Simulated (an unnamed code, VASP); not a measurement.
**EuS: VASP beside the unnamed code**

The input INCAR:

```
ALGO     = Normal         # electronic algorithm
EDIFF    = 1E-7           # SCF threshold, eV
ENCUT    = 520            # plane-wave cutoff, eV
GGA      = PE             # functional
ISIF     = 2              # what is computed and relaxed
ISMEAR   = 0              # smearing method
ISPIN    = 2              # spin polarisation
LASPH    = T              # aspherical terms in the spheres
LCHARG   = F              # write CHGCAR
LMAXMIX  = 6              # l up to which the mixer works
LORBIT   = 11             # projections on sites
LREAL    = F              # projectors in reciprocal space
LWAVE    = F              # write WAVECAR
MAGMOM   = 7 0            # initial moments
NELM     = 150            # most SCF steps
PREC     = Accurate       # precision mode
SIGMA    = 0.011          # smearing width, eV
```

The input KPOINTS:

```
k-points
0
Gamma
  8 8 8
```

Contents of POSCAR:

```
EuS
1.0
    0.0000000000      2.9785000000      2.9785000000
    2.9785000000      0.0000000000      2.9785000000
    2.9785000000      2.9785000000      0.0000000000
Eu S
1 1
Direct
    0.0000000000      0.0000000000      0.0000000000
    0.5000000000      0.5000000000      0.5000000000
```

The input input.yaml:

```yaml
crystal:
  lattice:
    - [0.0, 2.9785, 2.9785]
    - [2.9785, 0.0, 2.9785]
    - [2.9785, 2.9785, 0.0]
  atoms:
    - { symbol: Eu, position: [0.0, 0.0, 0.0], spin: 7.0 }
    - { symbol: S, position: [0.5, 0.5, 0.5] }
hamiltonian:
  xc: pbe
  pseudopotentials: { kind: paw }
magnetization:
  spin_polarized: true
kpoints:
  mp_grid: { grid: [8, 8, 8] }
scf:
  occupations: { method: gaussian, width: 0.011 }
output:
  forces: true
  stress: true
  eigenvalues: true
```

Alike in both runs: task single point; functional PBE; k mesh 8 × 8 × 8; occupations gaussian, width 0.011 eV; collinear spin, ferromagnetic start.

```csv
,VASP,unnamed code
version,VASP 6.6.1,unnamed code
potentials or method,"VASP PAW PBE potentials, release 64 (Eu, S)",unnamed-code PAW
plane-wave cutoff (eV),520,420
valence electrons in the cell,23,23
```

VASP gave:

- gap on the k mesh at the Fermi level (eV): none
- pressure (GPa): -2.8
- net moment per atom (μB): 3.49
- size of the moment on the site where the two differ most (μB): 6.59

Question: What did the unnamed code give for the same quantities?

Answer: gap on the k mesh at the Fermi level (eV): none; pressure (GPa): -2.5; net moment per atom (μB): 3.49; size of the moment on the site where the two differ most (μB): 6.76.

Site moments also hang on the region over which each program counts them. A gap of «none» marks a metal or a gap that the smearing closes.

Caveats: spin-orbit coupling is left out, which moves the levels of the heavy elements; a cell with one magnetic atom can't hold antiferromagnetic order, which such compounds often take; without U or exact exchange the f levels are misplaced, which can close gaps and shift moments and volumes. With open d or f shells a metallic result of PBE can be an artefact of self-interaction; +U or a hybrid may open a gap. The state reached can hang on the start; a lower one may exist.

How long it took:

- unnamed code: 2.9 s of wall time on 2 threads of an Arm Neoverse V2, started by `dft run input.yaml --threads 2 --pin off --max-ram 5632MiB --backend cpu --events-out ev --progress --plain --runs-dir out`.

Each time is that of a single run on a host shared with other jobs, which can slow it. A run may also have computed things that aren't shown. The unnamed code was a development build.
